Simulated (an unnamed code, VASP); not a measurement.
**One calculation of NiH, two programs**

```
CELL_PARAMETERS angstrom
0.00000 1.83867 1.83867
1.83867 0.00000 1.83867
1.83867 1.83867 0.00000
ATOMIC_POSITIONS crystal
Ni 0.00000 0.00000 0.00000
H 0.50000 0.50000 0.50000
```

Alike in both runs: task electric field gradients; functional r2SCAN; k mesh 15 × 15 × 15; occupations fermi-dirac, width 0.05 eV; no spin polarisation.

|  | VASP | unnamed code |
| --- | --- | --- |
| version | VASP 6.6.1 | unnamed code |
| potentials or method | VASP PAW PBE potentials, release 64 (Ni, H) | PAW with the unnamed code's default frozen-core files, scalar-relativistic |
| plane-wave cutoff (eV) | 520 | 500 |
| valence electrons in the cell | 11 | 19 |

|  | VASP | unnamed code | unnamed code less VASP |
| --- | --- | --- | --- |
| pressure (GPa) | 0.8 | 0.5 | -0.34 |
| Vzz of the field gradient on the site that differs most (V/Å²) | 0.0 | 0.0 | 0.00 |

The two sets of potentials don't hold the same shells in valence.

Caveats: the PAW data sets were made with another functional, which shifts forces and pressure a little (VASP). Spin polarisation is off, so any magnetic state and its effect on volume and gap are missing.
